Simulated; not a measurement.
The following input was run with an electronic-structure code.

```yaml
crystal:
  lattice:
    - [3.28677048, 0.01777944, 0.00504336]
    - [0.01777944, 3.23432592, 0.02333352]
    - [0.00504336, 0.02333352, 3.24345504]
  atoms:
    - { symbol: Ti, position: [0.4996428571, 0.4935808271, 0.5068546366] }
    - { symbol: Pt, position: [0.0003571429, 0.0064191729, -0.0068546366] }
basis:
  ecutwfc: 420
kpoints:
  mp_grid: { grid: [12, 12, 12] }
hamiltonian:
  xc: pbesol
scf:
  occupations: { method: gaussian, width: 0.1 }
output:
  forces: true
  stress: true
  eigenvalues: true
```

It can be run as
```bash
dft run input.yaml --threads 1 --pin off --backend cpu --events-out ev --progress --plain --runs-dir out  # memory cap (--max-ram) not shown
```

All numbers below come from DFT PBEsol, scalar-relativistic, plane waves, PAW.

Abridged output (iterations and final results):

```
SCF iter   1: F=—  HF=-14859.095409 eV  |F-HF|=—  |Δ(HF+E_count)|=         —  Δρ=9.59e-3  dr2=2.98e-2  ethr=1.77e-3  ⟨swp⟩=4.0  Hψ=64162  notcnv=0
SCF iter   2: F=—  HF=-14859.088993 eV  |F-HF|=—  |Δ(HF+E_count)|=   6.42e-3  Δρ=4.53e-3  dr2=7.13e-3  ethr=9.93e-5  ⟨swp⟩=2.3  Hψ=29191  notcnv=0  defer=3
SCF iter   3: F=—  HF=-14859.087091 eV  |F-HF|=—  |Δ(HF+E_count)|=   1.90e-3  Δρ=3.62e-4  dr2=3.86e-5  ethr=2.38e-5  ⟨swp⟩=2.0  Hψ=24023  notcnv=0  defer=3
SCF iter   4: F=—  HF=-14859.087082 eV  |F-HF|=—  |Δ(HF+E_count)|=   9.13e-6  Δρ=1.30e-4  dr2=5.12e-6  ethr=1.29e-7  ⟨swp⟩=2.1  Hψ=27665  notcnv=0  defer=3
SCF iter   5: F=—  HF=-14859.087082 eV  |F-HF|=—  |Δ(HF+E_count)|=   7.66e-7  Δρ=2.37e-5  dr2=2.68e-7  ethr=1.71e-8  ⟨swp⟩=2.8  Hψ=30436  notcnv=0  defer=3
SCF iter   6: F=-14859.087081 eV  HF=-14859.087081 eV  |F-HF|=8.03e-9  |Δ(HF+E_count)|=   6.43e-8  Δρ=6.50e-6  dr2=1.44e-8  ethr=3.33e-10  ⟨swp⟩=4.4  Hψ=61200  notcnv=0
SCF 1 converged in 6 iterations: F = -14859.087081 eV  dr2 = 1.44e-8
SCF converged after 6 iterations
Free energy (F): -14859.087081 eV
Harris-Foulkes:  -14859.087081 eV  (|F-HF|=8.03e-9)
Internal energy: -14859.072818 eV  (E = F + TS)
E sigma→0 (E₀):  -14859.079950 eV
Entropy (-TS):   -0.014263 eV (-7.132 meV/atom)
Fermi energy:    16.916606 eV
--- Per-component energies (eV) ---
  E_band       = -371.472266
  E_kinetic    = 905.319628
  E_local      = -2552.639980  (includes V_loc(G=0)·N_el)
  E_nonlocal   = 210.341670
  E_hartree    = 974.396389
  E_xc         = -356.164028
  E_vxc        = -422.713109  (∫ρ·V_xc dr)
  E_paw        = -10337.817690  (= ΣΔE_a)
  E_vpaw       = -460.572662  (= ΣTr[D̂ρ^β])
  E_aug_tail   = 0.000303  (compensation charges beyond the density's cutoff)
  E_ewald      = -3702.935475
  E_core_change = 0.426365  (= ΣΔE_core)
  E_smearing   = -0.014263  (= −TS)
--- Forces (eV/Å), atoms counted from 1 ---
  atom   1  Ti    -0.00034017     0.04458243    -0.04644161
  atom   2  Pt     0.00033085    -0.04470384     0.04658073
--- Stress (GPa, compression-positive) ---
      -16.994011      -0.336708      -0.066777
       -0.336708     -16.931711      -0.547143
       -0.066777      -0.547142     -16.968074
  P = ⅓ Tr σ = -16.9646 GPa (-169.646 kbar)
--- Band table (eV; the first three rows and the last of 868) ---
  k-point 0: bands = ["-81.7384", "-40.5899", "-35.8927", "-35.8870", "-35.8715", "-16.8588", "-16.8464", "-16.8378", "8.6541", "11.7661", "11.7800", "14.0348", "14.1431", "14.2231", "17.4168", "17.5338", "18.8487", "18.9228", "18.9860"]
  k-point 1: bands = ["-81.7383", "-40.5893", "-35.8929", "-35.8881", "-35.8722", "-16.8585", "-16.8542", "-16.8386", "8.7790", "11.8173", "11.8534", "14.0257", "14.1435", "14.2039", "17.3830", "17.5120", "18.6865", "18.7535", "18.8922"]
  k-point 2: bands = ["-81.7382", "-40.5878", "-35.8954", "-35.8897", "-35.8733", "-16.8780", "-16.8574", "-16.8380", "9.1420", "11.9562", "12.0695", "13.9711", "14.0940", "14.2366", "17.1654", "17.5540", "18.2584", "18.3238", "18.7495"]
  k-point 867: bands = ["-81.7357", "-40.5596", "-35.9240", "-35.9164", "-35.9055", "-16.9518", "-16.9485", "-16.9451", "12.4752", "12.5120", "12.5425", "15.0935", "15.1292", "15.1744", "15.5033", "15.5796", "18.8824", "18.9441", "20.4032"]
```

Self-consistency was reached.

Spin–orbit coupling is left out, which can shift energies with elements as heavy as these.

Cost: the PBEsol single point behind this (2 atoms in its input) took 77 s on one thread (processor not recorded). The program was a development build.
